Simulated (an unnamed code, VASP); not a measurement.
## Cross-check of Hf32O65 (start site: O_i (6-fold void)) between VASP and the unnamed code

Aim: how closely do two programs agree when they are given the same cell, functional and k mesh? Of the first pair: The structure shown is the start of the unnamed-code relaxation below; VASP solves that cell, so the two are compared at the walk's first step.

Method: plane waves, with VASP 6.6.1 beside it; r2SCAN, in the unnamed code.

## (1) The structure

The cell holds 97 atoms: 32 Hf and 65 O. Its edges and angles: a = 10.229 Å, b = 10.363 Å, c = 10.593 Å, α = 90.0°, β = 99.5°, γ = 90.0°. It derives from HfO2 (HfO2 (P2_1/c)). Nearest the centre at fractional (0.461, 0.238, 0.001): O97 at 0.05 Å, O69 at 1.94 Å, O80 at 1.98 Å, Hf3 at 2.00 Å, O38 at 2.00 Å, O47 at 2.06 Å, O35 at 2.26 Å, Hf21 at 2.54 Å.

## (2) the unnamed code: relaxation, r2SCAN

The unnamed code runs on its PAW soft_1 files.

The two programs are compared at the cell with which this relaxation starts, whose forces are those of its first step.

input.yaml

```yaml
crystal:
  lattice:
    - [5.11472524, 0.0, 0.00439096]
    - [0.0, 5.18131434, 0.0]
    - [-0.8752188, 0.0, 5.22383757]
  atoms:
    - { symbol: Hf, position: [0.276177, 0.458173, 0.708261] }
    - { symbol: Hf, position: [0.723823, 0.958173, 0.791739] }
    - { symbol: Hf, position: [0.723823, 0.541827, 0.291739] }
    - { symbol: Hf, position: [0.276177, 0.041827, 0.208261] }
    - { symbol: O, position: [0.447997, 0.742372, 0.978422] }
    - { symbol: O, position: [0.552003, 0.242372, 0.521578] }
    - { symbol: O, position: [0.552003, 0.257628, 0.021578] }
    - { symbol: O, position: [0.447997, 0.757628, 0.478422] }
    - { symbol: O, position: [0.069943, 0.333475, 0.344263] }
    - { symbol: O, position: [0.930057, 0.833475, 0.155737] }
    - { symbol: O, position: [0.930057, 0.666525, 0.655737] }
    - { symbol: O, position: [0.069943, 0.166525, 0.844263] }
  supercell: [2, 2, 2]
  defects:
    - { interstitial: { symbol: O, position: [0.460359, 0.238119, 0.001468] } }
basis:
  ecutwfc: 500
  xc_grid: 2
hamiltonian:
  xc: r2scan
  pseudopotentials: { kind: paw, paw: { folder: soft_1 } }
kpoints:
  mp_grid: { grid: [1, 1, 1] }
scf:
  occupations: { method: fixed }
  max_iter: 60
output:
  forces: true
  charged_corrections:
    epsilon: [[5.04, 0.0, 0.14], [0.0, 5.06, 0.0], [0.14, 0.0, 4.74]]
    static_epsilon: [[21.35, 0.0, 1.58], [0.0, 19.46, 0.0], [1.58, 0.0, 15.71]]
    defect_position: [0.460552, 0.238445, 0.001175]
relax:
  f_tol: 0.02
  max_steps: 60
  random_displacement: { amplitude: 0.05, seed: 2867 }
checkpoint:
  write: "../q0.relax.run"
  compress: false
  write_wavefunctions: true
  write_every: 100000
```

Launch:

```bash
dft run input.yaml --threads 32 --pin off --max-ram 131891MiB --backend cuda --events-out ev --progress --plain --runs-dir out
```

Numbers of over 12 decimals in the logs are rounded to 6 here.

What it wrote:

```text
Engine: dft, aarch64-unknown-linux-gnu
Pseudopotentials: kind: paw
Pseudopotential: Hf, paw, valence charge 26, recommended cutoff 500 eV (meta_gga), soft_1/Hf.paw
Pseudopotential: O, paw, valence charge 6, recommended cutoff 500 eV (meta_gga), soft_1/O.paw
Functional definition: r2SCAN
  parameter k0 = 0.174
  parameter k1 = 0.065
  parameter a1 = 4.9479
  exchange = r2scan_x(k0 = k0, k1 = k1, a1 = a1)
  correlation = r2scan_c
[...]
Crystal: 97 atoms, lattice volume = 1107.655 Å³
Basis set: ecut = 500 eV, 28081 PW (Γ), exchange–correlation on 150×160×160 points (8 copies of the dense FFT grid, shifted against one another)
Bands: 734, of which v1, the nominal top of the filled ones, is band 611 counted from 1 (610 counted from 0)
Symmetry: 1 space group operations
k-points: 1
Non-local potential: Hf, projectors of the file, l = 0: 3, l = 1: 2, l = 2: 2, l = 3: 3
Non-local potential: O, projectors of the file, l = 0: 2, l = 1: 2, l = 2: 1
PAW form: soft (Blöchl's): semilocal exchange-correlation on the pseudo side does not see the compensation charge
PAW frozen core: Hf, regenerated for the run's functional (the file was generated under x = pbe(κ = 0.804, μ = 0.219515), c = pbe(β = 0.066725))
PAW frozen core: O, regenerated for the run's functional (the file was generated under x = pbe(κ = 0.804, μ = 0.219515), c = pbe(β = 0.066725))
PAW one-centre angular grid: Hf, 974 points (default); XC on 224 Gauss nodes
PAW one-centre angular grid: O, 302 points (default); XC on 160 Gauss nodes
Initial density: superposition of atomic densities (chi_scale 0.1, normalization cell, long waves kept (reshape's long-wave potential 0.29 eV rms))
Initial wavefunctions: pseudopotential atomic-orbital guess
[...]
Functional: x = r2scan, c = r2scan; τ floored in thin density (d = 2e-4 eV/Å³)
SCF iter   1: F=—  HF=-540643.095650 eV  |Δ(HF+E_count)|=         —  Δρ=1.05e-1  dr2=1.49e2  dr2_τ=6.80e0  Hψ=1980
preconditioner: auto → Resta (q_TF=auto, 2.773 Å⁻¹)  ε∞=4.6  [insulator: Δε(μ)=0.215 eV  Ē_g=20.046 eV  n_scr=414 (ndim 8)  ℏωp=38.0 eV  f_vac=0.009  ε∞_Penn≈4.6]
SCF iter   2: F=—  HF=-540634.278304 eV  |Δ(HF+E_count)|=    8.82e0  Δρ=7.64e-2  dr2=6.90e1  dr2_τ=7.03e0  Hψ=1918
[...]
SCF iter  15: F=-540626.850497 eV  HF=-540626.850498 eV  |Δ(HF+E_count)|=   2.66e-6  Δρ=1.74e-5  dr2=1.39e-6  dr2_τ=1.51e-7  Hψ=2570
SCF 1 converged in 15 iterations: F = -540626.850497 eV  dr2 = 1.39e-6
  greatest PAW one-centre occupation: 0.999 electrons in one spin orbital (limit 2), on the Hf atom at site 26 (counted from 0), in its partial waves of l = 3
relax step   1: F+E_penalty+E_count = -540626.85049669 eV  Δ(F+E_penalty+E_count) = +0.000e0 eV  max|allowed force component| = 3.723e0 eV/Å  Δτ_max = 0.0000 Å  (15 SCF iters, dr2 threshold 1.00e-5 eV, accepted)
[... from here on, the SCF cycles and remarks between the steps are left out ...]
relax step   2: F+E_penalty+E_count = -540630.34514627 eV  Δ(F+E_penalty+E_count) = -3.495e0 eV  max|allowed force component| = 1.179e0 eV/Å  Δτ_max = 0.1990 Å  (12 SCF iters, dr2 threshold 1.00e-4 eV, accepted)
relax step   3: F+E_penalty+E_count = -540631.29139727 eV  Δ(F+E_penalty+E_count) = -9.463e-1 eV  max|allowed force component| = 8.854e-1 eV/Å  Δτ_max = 0.2000 Å  (10 SCF iters, dr2 threshold 8.69e-5 eV, accepted)
relax step   4: F+E_penalty+E_count = -540631.98182922 eV  Δ(F+E_penalty+E_count) = -6.904e-1 eV  max|allowed force component| = 8.836e-1 eV/Å  Δτ_max = 0.2000 Å  (8 SCF iters, dr2 threshold 7.86e-5 eV, accepted)
relax step   5: F+E_penalty+E_count = -540632.07863728 eV  Δ(F+E_penalty+E_count) = -9.681e-2 eV  max|allowed force component| = 8.773e-1 eV/Å  Δτ_max = 0.1953 Å  (6 SCF iters, dr2 threshold 1.00e-4 eV, accepted)
relax step   8: F+E_penalty+E_count = -540632.25098025 eV  Δ(F+E_penalty+E_count) = -1.042e-2 eV  max|allowed force component| = 1.108e-1 eV/Å  Δτ_max = 0.0210 Å  (7 SCF iters, dr2 threshold 6.25e-7 eV, accepted)
relax step  11: F+E_penalty+E_count = -540632.35471332 eV  Δ(F+E_penalty+E_count) = +2.083e-2 eV  max|allowed force component| = 1.262e0 eV/Å  Δτ_max = 0.1949 Å  (7 SCF iters, dr2 threshold 1.00e-4 eV, rejected (line search))
relax step  14: F+E_penalty+E_count = -540632.74675967 eV  Δ(F+E_penalty+E_count) = -4.829e-2 eV  max|allowed force component| = 7.058e-2 eV/Å  Δτ_max = 0.0882 Å  (7 SCF iters, dr2 threshold 7.70e-6 eV, accepted)
relax step  17: F+E_penalty+E_count = -540632.93315781 eV  Δ(F+E_penalty+E_count) = -1.077e-1 eV  max|allowed force component| = 4.134e-1 eV/Å  Δτ_max = 0.1948 Å  (6 SCF iters, dr2 threshold 1.00e-4 eV, accepted)
relax step  20: F+E_penalty+E_count = -540633.10742824 eV  Δ(F+E_penalty+E_count) = -5.705e-3 eV  max|allowed force component| = 1.049e-1 eV/Å  Δτ_max = 0.0408 Å  (6 SCF iters, dr2 threshold 2.00e-6 eV, accepted)
relax step  21: F+E_penalty+E_count = -540633.10862047 eV  Δ(F+E_penalty+E_count) = -1.192e-3 eV  max|allowed force component| = 3.952e-2 eV/Å  Δτ_max = 0.0087 Å  (6 SCF iters, dr2 threshold 8.93e-7 eV, accepted)
relax step  22: F+E_penalty+E_count = -540633.10902483 eV  Δ(F+E_penalty+E_count) = -4.044e-4 eV  max|allowed force component| = 7.336e-2 eV/Å  Δτ_max = 0.0115 Å  (7 SCF iters, accepted)
relax step  23: F+E_penalty+E_count = -540633.10929755 eV  Δ(F+E_penalty+E_count) = -2.727e-4 eV  max|allowed force component| = 1.654e-2 eV/Å  Δτ_max = 0.0036 Å  (5 SCF iters, dr2 threshold 7.63e-7 eV, accepted)
relax step  24: F+E_penalty+E_count = -540633.10929755 eV  Δ(F+E_penalty+E_count) = -2.095e-9 eV  max|allowed force component| = 1.669e-2 eV/Å  Δτ_max = 0.0000 Å  (2 SCF iters, accepted)
[...]
NSCF: frozen V_eff on 1 k-points
the band table was solved once a step of the walk had ended and its energy, with any forces and stress, was formed, with the checks that follow a solve (3018 applications of the Hamiltonian). They found nothing against the state; the energy, forces and stress were not computed again (output.eigenvalues in the input reference)
[...]
iter 1 solved again at ethr=3.60e-12 eV; its pass at ethr=3.10e-3 eV (dr2=4.40e-8 eV) is discarded
SCF iter   1: F=—  HF=-540633.109298 eV  |Δ(HF+E_count)|=         —  Δρ=2.07e-6  dr2=4.38e-8  dr2_τ=3.84e-9  Hψ=2650
[...]
SCF iter   2: F=-540633.109298 eV  HF=-540633.109298 eV  |Δ(HF+E_count)|=   1.25e-8  Δρ=1.38e-6  dr2=2.10e-8  dr2_τ=1.07e-9  Hψ=1960
SCF 25 converged in 2 iterations: F = -540633.109298 eV  dr2 = 2.10e-8
[...]
NSCF: frozen V_eff on 1 k-points
the band table was solved once a step of the walk had ended and its energy, with any forces and stress, was formed, with the checks that follow a solve (2236 applications of the Hamiltonian). They found nothing against the state; the energy, forces and stress were not computed again (output.eigenvalues in the input reference)
SCF converged after 2 iterations
Free energy (F): -540633.109298 eV
Harris-Foulkes:  -540633.109298 eV  (|F-HF|=6.64e-9)
Internal energy: -540633.109298 eV  (E = F + TS)
E sigma→0 (E₀):  -540633.109298 eV
Fermi energy:    12.767934 eV
--- Per-component energies (eV) ---
  E_band       = -2140.837824
  E_kinetic    = 24035.309246
  E_local      = -236180.323856  (includes V_loc(G=0)·N_el)
  E_nonlocal   = 5326.260818
  E_hartree    = 112287.851931
  E_xc         = -12703.909798
  E_vxc        = -15650.266400  (∫ρ·V_xc dr)
  E_paw        = -257868.219338  (= ΣΔE_a)
  E_vpaw       = -5114.248282  (= ΣTr[D̂ρ^β])
  E_aug_tail   = 0.020415  (compensation charges beyond the density's cutoff)
  E_vtau       = 866.706102  (kinetic-family band-sum trace: ∫τ·v_τ [+ j·A + Jᵃ·Aᵃ] dr)
  E_ewald      = -175538.312275
  E_core_change = 8.213559  (= ΣΔE_core)
  E_smearing   = -0.000000  (= −TS)
  E_closure    = -0.000000  (closes the sum)
  Σ components = -540633.109298   (vs F -540633.109298, Δ=0.00e0)
--- Forces (eV/Å), atoms counted from 1 ---
  atom   1  Hf     0.00135260     0.00322220    -0.00189764
  atom   2  Hf     0.00169495    -0.00422235    -0.00599565
  atom   3  Hf     0.00391333     0.00606059     0.00309465
  atom   4  Hf    -0.00040972    -0.00039724     0.00398765
  atom   5  O     -0.00236064    -0.00321099     0.00430494
  atom   6  O     -0.00083509    -0.00283345    -0.00103301
  [... 91 more lines of this table ...]
  max |Σ_I F_I| component: 2.42e-3 eV/Å
--- Band table (eV) ---
  k-point 0: bands = ["-49.5122", "-49.4812", "-49.4362", "-49.3310", "-49.2966", "-49.2951", "-49.2857", "-49.2826", "-49.2804", "-49.2746", "-49.2736", "-49.2727", "-49.2710", "-49.2698", "-49.2682"
--- Relaxed structure (24 steps of the walk, 23 accepted, 0 SCFs on fresh bases) ---
  F+E_penalty+E_count = -540633.10929755 eV   max|allowed force component| = 1.669e-2 eV/Å
  atoms:
    - { symbol: Hf, position: [0.136197, 0.227184, 0.353660] }
    - { symbol: Hf, position: [0.362491, 0.475531, 0.393125] }
    - { symbol: Hf, position: [0.359346, 0.263078, 0.151888] }
    - { symbol: Hf, position: [0.136679, 0.018043, 0.102436] }
    - { symbol: O, position: [0.223132, 0.368826, 0.488372] }
    - { symbol: O, position: [0.274574, 0.118124, 0.259562] }
  [... 91 more lines of this table ...]
```

It took 19 s on 1 × NVIDIA GB200 with 32 threads of Arm Neoverse V2, shared host; peak memory 2 GiB.

The column dr2 measures how far the density is from self-consistency, as an energy; F and HF (Harris–Foulkes) agree once it is small.

## (3) VASP: single point, r2SCAN, start cell, pair 1

The same cell, functional and mesh now go to VASP, with its own data sets.

Lines of VASP's logs that name or quote its potential files are left out.

INCAR

```
SYSTEM = Hf32O65
PREC = Accurate
ENCUT = 580
EDIFF = 1E-06
NELM = 120
ISMEAR = 0
SIGMA = 0.01
LREAL = Auto
ALGO = Normal
METAGGA = R2SCAN
LASPH = .TRUE.
NBANDS = 422
LORBIT = 11
LWAVE = .FALSE.
LCHARG = .FALSE.
ISIF = 2
GGA_COMPAT = .FALSE.
EFERMI = MIDGAP
LMIXTAU = .TRUE.
```

POSCAR

```
Hf32O65
1.0
   10.2294504898      0.0000000000      0.0087819208
    0.0000000000     10.3626286749      0.0000000000
   -1.7504376039      0.0000000000     10.4476751421
Hf O
32 65
Direct
    0.1348416083      0.2319874691      0.3515438393
    0.3576352123      0.4775815245      0.3932797699
    0.3594165990      0.2668241898      0.1448976553
    0.1412537764      0.0194931234      0.1079435860
    0.1374735029      0.2243639209      0.8530886152
    0.3615577395      0.4754585110      0.8989392090
    0.3593459869      0.2737722338      0.6483590043
[... 4 atom lines left out ...]
    0.1374208002      0.5162782695      0.1026824788
[... 1 atom line left out ...]
    0.3660866653      0.9789021993      0.8991268323
[... 2 atom lines left out ...]
    0.6369489568      0.2244604215      0.3534189487
[... 1 atom line left out ...]
    0.8642566361      0.2719387222      0.1421761441
    0.6401939165      0.0246076558      0.1021641517
    0.6365375297      0.2298644557      0.8583163102
[... 6 atom lines left out ...]
    0.6366081251      0.5184977836      0.1000614341
[... 5 atom lines left out ...]
    0.2790933836      0.1246787896      0.2599189760
    0.2710503233      0.1283458128      0.0101093933
    0.2250419977      0.3751943761      0.2422571208
    0.0342951390      0.1645335420      0.1678554127
    0.4689733170      0.4164001370      0.0756035676
    0.4694441299      0.3355326249      0.3285781126
[... 1 atom line left out ...]
    0.2215252851      0.3749048742      0.9906562409
    0.2787622951      0.1180202474      0.7635719740
[... 1 atom line left out ...]
    0.2266775167      0.3749048742      0.7408355668
[... 1 atom line left out ...]
    0.4601360256      0.4162071358      0.5763922633
    0.4641578212      0.3286810815      0.8289809632
    0.0349256342      0.0823150213      0.9267797050
[... 2 atom lines left out ...]
    0.2732170433      0.6248414570      0.0102032872
[... 2 atom lines left out ...]
    0.4690593106      0.9182998155      0.0806763942
[... 2 atom lines left out ...]
    0.2219474668      0.8667684891      0.9891244449
    0.2733378211      0.6232009467      0.7638636788
[... 1 atom line left out ...]
    0.2260864325      0.8769010533      0.7356674497
[... 2 atom lines left out ...]
    0.4637468748      0.8295192532      0.8248655605
[... 2 atom lines left out ...]
    0.7733337136      0.1183097492      0.2632364241
    0.7768017706      0.1276703085      0.0064299653
    0.7249984883      0.3808879121      0.2435597476
    0.5318239190      0.1688760695      0.1686815048
[... 2 atom lines left out ...]
    0.5355412506      0.0832800274      0.4269176500
    0.7265597798      0.3740363687      0.9867859853
    0.7777418707      0.1212047676      0.7654497124
[... 1 atom line left out ...]
    0.7245164157      0.3751943761      0.7423314038
    0.5365759756      0.1712885847      0.6729045205
[... 2 atom lines left out ...]
    0.5339143887      0.0878155561      0.9207130845
[... 3 atom lines left out ...]
    0.7202530737      0.8757430460      0.2381079772
    0.5301003836      0.6671087247      0.1723201263
[... 3 atom lines left out ...]
    0.7210406474      0.8745850386      0.9905235124
[... 6 atom lines left out ...]
    0.5319897126      0.5842146998      0.9180346803
    0.4622282441      0.2336279795      0.0019086302
```

KPOINTS

```
Automatic mesh
0
Gamma
1 1 1
0 0 0
```

PAW data sets: Hf_pv and O (PBE family, release 64).

Launch:

```bash
export OMP_NUM_THREADS=3
mpirun -np 1 vasp_gam
```

What it wrote:

```text
[banner, memory and clock lines left out]
running    1 mpi-ranks, on    1 nodes
[...]
Offloading initialized ...    1 GPUs detected
[...]
|                                                                             |
|               ----> ADVICE to this user running VASP <----                  |
|                                                                             |
|     You enforced a specific xc type in the INCAR file but a different       |
|     [... a line on the potential file left out ...]
|     I HOPE YOU KNOW WHAT YOU ARE DOING!                                     |
|                                                                             |

 LDA part: xc-table for (None), standard interpolation
 POSCAR, INCAR and KPOINTS ok, starting setup
[...]
entering main loop
       N       E                     dE             d eps       ncg     rms          rms(c)
DAV:   1     0.723690628485E+04    0.72369E+04   -0.49539E+05   844   0.200E+03
DAV:   2    -0.161316966036E+04   -0.88501E+04   -0.84825E+04  1146   0.553E+02
DAV:   3    -0.255324010891E+04   -0.94007E+03   -0.92914E+03   968   0.157E+02
DAV:   4    -0.257918940355E+04   -0.25949E+02   -0.25865E+02   984   0.274E+01
[...]
DAV:  22    -0.219968349541E+04   -0.83947E-06   -0.21211E-05   824   0.456E-03    0.222E-02
DAV:  23    -0.219968349663E+04   -0.12167E-05   -0.17617E-06   552   0.252E-03    0.173E-02
DAV:  24    -0.219968349614E+04    0.49522E-06   -0.13581E-06   544   0.204E-03
   1 F= -.21996835E+04 E0= -.21996835E+04  d E =-.728981E-07
```

From OUTCAR (step 3):

```text
  FREE ENERGIE OF THE ION-ELECTRON SYSTEM (eV)
  ---------------------------------------------------
  free  energy   TOTEN  =     -2199.6834961358 eV

  energy  without entropy=    -2199.6834960629  energy(sigma->0) =    -2199.68349610
```

The run ends at a pressure of -1.24 GPa, with forces up to 4.3 eV/Å.

## (4) Differences

Known differences besides the potentials themselves: VASP keeps PBE cores, the unnamed code makes them for the functional; fixed occupations in the unnamed code, narrow Gaussian smearing in VASP; the data sets hold 1222 valence electrons in the unnamed code (on its PAW soft_1 files) and 710 in VASP; the cutoff is 500 eV in the unnamed code and 580 eV in VASP (PREC = Accurate, projectors in real space). Total energies have different zeros and are not compared.

Forces on 9 of the 97 atoms, those with the largest forces and the largest differences (eV/Å; atoms numbered as in POSCAR):

```tsv
atom	unnamed code x, y, z	VASP x, y, z
Hf1	1.686, -1.146, 1.072	1.590, -1.142, 0.989
Hf10	-1.973, -0.138, 1.158	-1.884, -0.138, 1.221
Hf16	1.454, 0.786, 0.706	1.350, 0.800, 0.612
Hf22	-0.547, 1.591, -1.391	-0.468, 1.529, -1.286
Hf24	-0.370, -0.549, 1.439	-0.460, -0.519, 1.321
O35	-1.492, -1.524, 0.450	-1.528, -1.511, 0.473
O69	1.674, -2.478, 2.991	1.684, -2.492, 3.045
O80	0.720, -3.723, -0.322	0.728, -3.719, -0.284
O97	1.061, 2.981, -2.172	0.997, 3.010, -2.111
```

The forces differ by 44 meV/Å r.m.s., which is 5.5 % of the r.m.s. force of 0.808 eV/Å (both taken over all components).

## (5) the unnamed code: relaxation, r2SCAN

This run makes the geometry at which the two programs are then compared.

The structure compared here is the end of the unnamed-code relaxation.

This is the run of step 2 again, met here at its other cell.

(Continued in part 2 of 2.)

[Lines on the potential files, build, host, timing and source positions are cut from VASP's logs without a mark.]

[Logs are printed without paths, hosts, clocks, repeated set-up lines and the standing remarks that a program may print on its own settings, such as how far it seeks lower states.]

[Hosts, paths, dates, database ids (printed as entryN), source tags and the programs' standing remarks are cut or masked in the printed files.]

[VASP runs that did not converge can be left out without a line of their own.]
